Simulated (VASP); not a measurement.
# ZnSnP2 (I-42d) in VASP: a series of runs, part 2 of 2

VASP 6.6.1. The steps go on from the part before.

## 3. Relaxation of cell and atoms, PBEsol

This run uses another cell than the first one, of 22.30 Å³/atom, 0.988 times its volume.

The input, INCAR:

```
SYSTEM = ZnSnP2
PREC = Accurate
ENCUT = 600
EDIFF = 1E-7
ISMEAR = 0
SIGMA = 0.03
LREAL = .FALSE.
LASPH = .TRUE.
NELM = 80
ALGO = Normal
ISIF = 3
LWAVE = .FALSE.
LCHARG = .FALSE.
GGA = PS
IBRION = 2
NSW = 90
EDIFFG = -0.005
KPAR = 2
```

The input, KPOINTS:

```
Automatic mesh
0
G
  8 8 8
  0 0 0
```

The input, POSCAR:

```
ZnSnP2                                  
1.0
   -2.8129614366      2.8129614366      5.6369377958
    2.8129614366     -2.8129614366      5.6369377958
    2.8129614366      2.8129614366     -5.6369377958
  Zn              Sn              P             
     2     2     4
Direct
     0.7500000000000000    0.2500000000000000    0.5000000000000000
     0.0000000000000000    0.0000000000000000    0.0000000000000000
     0.2500000000000000    0.7500000000000000    0.5000000000000000
     0.5000000000000000    0.5000000000000000    0.0000000000000000
     0.3750000000000000    0.3510317045208156    0.4760317045208156
     0.6489682954791843    0.1250000000000000    0.0239682954791844
     0.1010317045208156    0.6250000000000000    0.9760317045208157
     0.8750000000000000    0.8989682954791843    0.5239682954791843
```

Potentials or basis: VASP PAW PBE potentials, release 64 (Zn, Sn_d, P).

On the command line:

```sh
cat potpaw_PBE.64/Zn/POTCAR potpaw_PBE.64/Sn_d/POTCAR potpaw_PBE.64/P/POTCAR > POTCAR
mpirun -np 2 vasp_std > vasp.out
```

OUTCAR:

```text
SYSTEM = ZnSnP2
   PREC = Accurate
   ENCUT = 600
   EDIFF = 1E-7
   ISMEAR = 0
   LREAL = .FALSE.
   LASPH = .TRUE.
   NELM = 80
   ISIF = 3
   GGA = PS
   IBRION = 2
   NSW = 90
   EDIFFG = -0.005

 ion  position               nearest neighbor table
   1  0.750  0.250  0.500-   5 2.36   6 2.36   7 2.36   8 2.36
   2  0.000  0.000  0.000-   5 2.36   6 2.36   7 2.36   8 2.36
   3  0.250  0.750  0.500-   6 2.52   8 2.52   5 2.52   7 2.52
   4  0.500  0.500  0.000-   8 2.52   6 2.52   7 2.52   5 2.52
   5  0.375  0.351  0.476-   1 2.36   2 2.36   4 2.52   3 2.52
   6  0.649  0.125  0.024-   1 2.36   2 2.36   4 2.52   3 2.52
   7  0.101  0.625  0.976-   1 2.36   2 2.36   3 2.52   4 2.52
   8  0.875  0.899  0.524-   1 2.36   2 2.36   3 2.52   4 2.52

  LATTYP: Found a body centered tetragonal cell.
 ALAT       =     5.6259228732
 C/A-ratio  =     2.0039157745

  Lattice vectors:

 A1 = (  -2.8129614366,   2.8129614366,   5.6369377958)
 A2 = (   2.8129614366,  -2.8129614366,   5.6369377958)
 A3 = (   2.8129614366,   2.8129614366,  -5.6369377958)

Analysis of symmetry for initial positions (statically):
=====================================================================
 Subroutine PRICEL returns:
 Original cell was already a primitive cell.

 Routine SETGRP: Setting up the symmetry group for a
 body centered tetragonal supercell.

 Subroutine GETGRP returns: Found  8 space group operations
 (whereof  4 operations were pure point group operations)
 out of a pool of 16 trial point group operations.

The static configuration has the point symmetry S_4 .
 The point group associated with its full space group is D_2d.

Analysis of symmetry for dynamics (positions and initial velocities):
=====================================================================
 Subroutine PRICEL returns:
 Original cell was already a primitive cell.

 Routine SETGRP: Setting up the symmetry group for a
 body centered tetragonal supercell.

 Subroutine GETGRP returns: Found  8 space group operations
 (whereof  4 operations were pure point group operations)
 out of a pool of 16 trial point group operations.

The dynamic configuration has the point symmetry S_4 .
 The point group associated with its full space group is D_2d.

 Subroutine INISYM returns: Found  8 space group operations
 (whereof  4 operations are pure point group operations),
 and found     1 'primitive' translations
[... 145 lines left out ...]

--------------------------------------- Ionic step        1  -------------------------------------------

 number of electron      72.0000010 magnetization

 Free energy of the ion-electron system (eV)
  ---------------------------------------------------
  ext. energy  EPLUGINS =         0.00000000
  ---------------------------------------------------
  free energy    TOTEN  =       -36.15510074 eV

  energy without entropy =      -36.15510074  energy(sigma->0) =      -36.15510074

------------------------ aborting loop because EDIFF is reached ----------------------------------------

  FORCE on cell =-STRESS in cart. coord.  units (eV):
  Direction    XX          YY          ZZ          XY          YZ          ZX
  --------------------------------------------------------------------------------------
  -------------------------------------------------------------------------------------
  Total       -0.0141199     -0.0141199      0.0661378      0.0000000      0.0000000      0.0000000
  in kB       -0.1267981     -0.1267981      0.5939226      0.0000000      0.0000000      0.0000000
  external PRESSURE =       0.1134421 kB  Pullay stress =       0.0000000 kB

 VOLUME and BASIS-vectors are now :
 -----------------------------------------------------------------------------
  energy-cutoff  :      600.00
  volume of cell :      178.41
      direct lattice vectors                 reciprocal lattice vectors
    -2.812961437  2.812961437  5.636937796     0.000000000  0.177748615  0.088700642
     2.812961437 -2.812961437  5.636937796     0.177748615  0.000000000  0.088700642
     2.812961437  2.812961437 -5.636937796     0.177748615  0.177748615  0.000000000

 POSITION                                       TOTAL-FORCE (eV/Angst)
 -----------------------------------------------------------------------------------
      0.00000      2.81296      2.81847        -0.000000      0.000000      0.000000
      0.00000      0.00000      0.00000        -0.000000      0.000000     -0.000000
      2.81296      0.00000      2.81847        -0.000000      0.000000     -0.000000
      0.00000      0.00000      5.63694        -0.000000      0.000000     -0.000000
      1.27164      1.40648      1.40923        -0.000990      0.000000     -0.000000
     -1.40648      1.54132      4.22770        -0.000000      0.000990      0.000000
      4.21944      1.27164     -1.40923         0.000000     -0.000990     -0.000000
      1.54132      1.40648      7.04617         0.000990      0.000000      0.000000
 -----------------------------------------------------------------------------------
    total drift:                                0.000011      0.000011      0.000009

  FREE ENERGIE OF THE ION-ELECTRON SYSTEM (eV)
  ---------------------------------------------------
  free  energy   TOTEN  =       -36.1551007435 eV

  energy  without entropy=      -36.1551007435  energy(sigma->0) =      -36.15510074

--------------------------------------- Ionic step        2  -------------------------------------------

 number of electron      72.0000009 magnetization

 Free energy of the ion-electron system (eV)
  ---------------------------------------------------
  ext. energy  EPLUGINS =         0.00000000
  ---------------------------------------------------
  free energy    TOTEN  =       -36.15512338 eV

  energy without entropy =      -36.15512338  energy(sigma->0) =      -36.15512338

 E-fermi :   4.8795     XC(G=0):  -9.7894

 val. band max:        4.7351973588   @ k =   0.0000   0.0000   0.0000
 cond. band min:       5.5462289554   @ k =   0.0000   0.0000   0.0000
 fundamental gap:      0.8110315966
 Fermi energy:         4.8795015649

 k-point     1 :       0.0000    0.0000    0.0000
  band No.  band energies     occupation
      1     -16.7841      2.00000
      2     -16.7841      2.00000
      3     -16.7840      2.00000
      4     -16.7634      2.00000
      5     -16.7521      2.00000
      6     -16.7521      2.00000
[... 1093 lines left out ...]
     42       8.5787      0.00000
     43       8.6612      0.00000

 [... further k-points ...]

------------------------ aborting loop because EDIFF is reached ----------------------------------------

  FORCE on cell =-STRESS in cart. coord.  units (eV):
  Direction    XX          YY          ZZ          XY          YZ          ZX
  --------------------------------------------------------------------------------------
  -------------------------------------------------------------------------------------
  Total       -0.0123193     -0.0123193      0.0380586      0.0000000      0.0000000      0.0000000
  in kB       -0.1106032     -0.1106032      0.3416906      0.0000000      0.0000000      0.0000000
  external PRESSURE =       0.0401614 kB  Pullay stress =       0.0000000 kB

 VOLUME and BASIS-vectors are now :
 -----------------------------------------------------------------------------
  energy-cutoff  :      600.00
  volume of cell :      178.46
      direct lattice vectors                 reciprocal lattice vectors
    -2.812721919  2.812721919  5.639185993     0.000000000  0.177763751  0.088665279
     2.812721919 -2.812721919  5.639185993     0.177763751  0.000000000  0.088665279
     2.812721919  2.812721919 -5.639185993     0.177763751  0.177763751  0.000000000

 POSITION                                       TOTAL-FORCE (eV/Angst)
 -----------------------------------------------------------------------------------
      0.00000      2.81272      2.81959         0.000000     -0.000000      0.000000
      5.62544      0.00000      0.00000         0.000000     -0.000000     -0.000000
      2.81272      0.00000      2.81959         0.000000     -0.000000     -0.000000
      0.00000      0.00000      5.63919         0.000000     -0.000000      0.000000
      1.27148      1.40636      1.40980        -0.000717      0.000000      0.000000
     -1.40636      1.54124      4.22939         0.000000      0.000717      0.000000
      4.21908      1.27148     -1.40980         0.000000     -0.000717      0.000000
      1.54124      1.40636      7.04898         0.000717     -0.000000      0.000000
 -----------------------------------------------------------------------------------
    total drift:                                0.000011      0.000011      0.000009

  FREE ENERGIE OF THE ION-ELECTRON SYSTEM (eV)
  ---------------------------------------------------
  free  energy   TOTEN  =       -36.1551233795 eV

  energy  without entropy=      -36.1551233795  energy(sigma->0) =      -36.15512338

 reached required accuracy - stopping structural energy minimisation
```

Run time: 10 min. Hardware: 2 MPI ranks of Intel Xeon Platinum 8488C (Sapphire Rapids), shared host; peak memory 0.75 GiB.

What came out:

```yaml
Free_energy: -36.1551 eV
Relaxed_volume: 22.31 Å³/atom
Relaxed_cell: a = 6.901 Å, b = 6.901 Å, c = 6.901 Å, α = 131.89°, β = 131.89°, γ = 70.40°
Space_group_after_relaxing_to_0.05_Å: I-42d (No. 122)
Energy_gained_by_relaxing: 0.0 meV/atom
Ionic_steps: 2
Pressure_after_relaxing: 0.0 GPa
Band_gap_on_the_k_mesh: 0.81 eV, direct
```

Final structure:
```
CELL_PARAMETERS angstrom
-2.81272 2.81272 5.63919
2.81272 -2.81272 5.63919
2.81272 2.81272 -5.63919
ATOMIC_POSITIONS crystal
Zn 0.75000 0.25000 0.50000
Zn 0.00000 0.00000 0.00000
Sn 0.25000 0.75000 0.50000
Sn 0.50000 0.50000 0.00000
P 0.37500 0.35102 0.47602
P 0.64898 0.12500 0.02398
P 0.10102 0.62500 0.97602
P 0.87500 0.89898 0.52398
```

Levels at points of the mesh, in eV from the valence-band top:
```tsv
k point	band 33	band 34	band 35	band 36	band 37	band 38	band 39	band 40
(0.00, 0.00, 0.00)	-2.60	-0.01	0.00	0.00	0.81	1.25	1.49	3.28
(0.50, 0.00, 0.00)	-2.30	-1.97	-1.52	-1.02	2.47	2.58	2.69	3.60
(0.50, 0.50, 0.00)	-1.12	-1.12	-0.84	-0.84	1.05	1.05	2.79	2.79
(0.50, 0.50, 0.50)	-1.75	-1.75	-1.44	-1.44	1.25	1.25	1.27	1.27
```

Caveat: the PAW data sets were made with another functional, which shifts forces and pressure a little; spin-orbit coupling is left out, which moves the levels of the heavy elements. A k mesh can miss the band edges.
